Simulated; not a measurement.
# Point defect: Ir on a Zr site in ZrO2

The calculation used DFT PBE, scalar-relativistic, plane waves, PAW. (420 eV cutoff, 2×2×2 k-mesh, Gaussian smearing of 0.01 eV, collinear spin)

Host crystal, relaxed:

```
Zr O
1.0
     0.00000    2.55791    2.55791
     2.55791    0.00000    2.55791
     2.55791    2.55791    0.00000
Zr O
1 2
Direct
  0.00000 0.00000 0.00000
  0.25000 0.25000 0.25000
  0.75000 0.75000 0.75000
```

Supercell of 24 atoms, rows in host cell vectors: 0 0 -2; 0 -2 0; -2 0 0. Atoms relax at the host's cell from a start displaced at random by 0.05 Å near the defect, so other minima may exist. The cell is small, so energies carry finite-size errors of tenths of an eV. The host's Kohn–Sham gap is 3.32 eV. Atoms are taken from and returned to the elements' standard states. Charged cells are corrected for image charges with the computed static dielectric tensor (mean 48.3) and aligned with the host's potential at far atoms (alignment terms reach 0.04 eV; the program doubts the alignment in some charges, where it is up to 0.04 eV). No band-filling term is added, and the Fermi level counts from the host's valence band top.

Spin-orbit coupling is left out, which matters for the bands and energies of heavy elements. Starting moments were lost in some runs.

Defect: Ir on a Zr site set at (0.000, 0.000, 0.000) of the host cell. In charge -1 some atom moved by up to 1.1 Å, so the relaxed defect can differ in kind from the start. Before relaxation its nearest neighbours are 8 O at 2.21 Å.

| charge | E_f at the valence band top (eV) | over the neutral state (eV) | moment (μB) | largest move (Å) | atoms near the site |
| --- | --- | --- | --- | --- | --- |
| +1 | 7.83 | -1.48 | 0.00 | 0.30 | 4 O at 1.97 Å, 4 O at 2.35 Å |
| 0 | 9.31 | 0.00 | 1.00 | 0.48 | 2 O at 1.97 Å, 2 O at 2.04 Å, 2 O at 2.11 Å, 1 O at 2.85 Å, 1 O at 2.86 Å |
| -1 | 10.22 | 0.92 | 0.00 | 1.14 | 2 O at 2.04 Å, 1 O at 2.05 Å, 1 O at 2.12 Å, 1 O at 2.13 Å, 1 O at 2.16 Å, 1 O at 2.86 Å, 1 Zr at 2.94 Å |

Among the charges computed the stable one is +1 at the valence band top, changing to -1 at 1.20 eV.

Cost: 7 of the runs behind this took 0.93 to 91 s of wall time each (median 39 s), on 1 to 4 threads of Intel Xeon 6975P-C (Granite Rapids), where recorded. Among them: PBE single point, 0.93 s on 4 threads; PBE relaxation (3 runs), 74 to 91 s each on 4 threads. Launch command of the longest: `dft run input.yaml --threads 4 --pin off --max-ram 10240MiB --backend cpu --events-out ev --progress --plain --runs-dir out`. Each time covers all that its run computed. Some machines were shared, and the program was a development build.
